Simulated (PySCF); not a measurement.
Runs of PySCF 2.14.0 on AlAs. The structure is cubic, space group F-43m (No. 216). Conventional cell: a = 5.661 Å, b = 5.661 Å, c = 5.661 Å, α = 90.00°, β = 90.00°, γ = 90.00°. Around As (site symmetry -43m) lie 4 Al at 2.45 Å. Around Al (site symmetry -43m) lie 4 As at 2.45 Å. 

```csv
task,level,potentials or basis,k mesh,smearing,symmetry,density cutoff,exponents discarded below (exp_to_discard),potentials,coulomb method,mesh quality,gap on the mesh (eV),V0 of scaled cells (Å³/atom),B0 (GPa)
equation of state,PBEsol,DZVP-MOLOPT-SR/GTH-PBE (potentials made for PBE),8 × 8 × 8,fermi-dirac 0.05 eV,yes,50 Ha,0.02 1/bohr^2,"Al GTH-PBE-q3, As GTH-PBE-q5",multigrid,not flagged,-,(a),68
density of states,PBE,DZVP-MOLOPT-SR/GTH-PBE (potentials made for PBE),8 × 8 × 8,fermi-dirac 0.05 eV,yes,40 Ha,0.05 1/bohr^2,"Al GTH-PBE-q3, As GTH-PBE-q5",multigrid,not flagged,1.61,-,-
density of states,PBE,DZVP-MOLOPT-SR/GTH-PBE (potentials made for PBE),8 × 8 × 8,fermi-dirac 0.05 eV,yes,50 Ha,0.02 1/bohr^2,"Al GTH-PBE-q3, As GTH-PBE-q5",multigrid,not flagged,1.61,-,-
equation of state,PBE,DZVP-MOLOPT-SR/GTH-PBE (potentials made for PBE),8 × 8 × 8,fermi-dirac 0.05 eV,yes,40 Ha,0.05 1/bohr^2,"Al GTH-PBE-q3, As GTH-PBE-q5",multigrid,not flagged,-,23.69,67
equation of state,PBE,DZVP-MOLOPT-SR/GTH-PBE (potentials made for PBE),8 × 8 × 8,fermi-dirac 0.05 eV,yes,50 Ha,0.02 1/bohr^2,"Al GTH-PBE-q3, As GTH-PBE-q5",multigrid,not flagged,-,23.69,67
density of states,PBEsol,DZVP-MOLOPT-SR/GTH-PBE (potentials made for PBE),8 × 8 × 8,fermi-dirac 0.05 eV,yes,50 Ha,0.02 1/bohr^2,"Al GTH-PBE-q3, As GTH-PBE-q5",multigrid,not flagged,1.45,-,-
```

Alike in all rows: no spin polarisation; cell as given.

Task: Fill in the values left out.

Result: (a) 23.52.

Caveats: the basis of atomic orbitals isn't converged, which shifts pressures, moduli and gaps; the potentials were made for another functional, which shifts forces and pressure (some runs).

A k mesh can miss the band edges, and the runs leave out spin-orbit coupling on As.

Run times: 6 timed runs behind this (inputs of 2 atoms) took 2.6 to 20 min of wall time each (median 10 min), on 2 threads of Intel Xeon at 2.5 GHz (Skylake/Cascade Lake). The hosts were shared with other jobs.
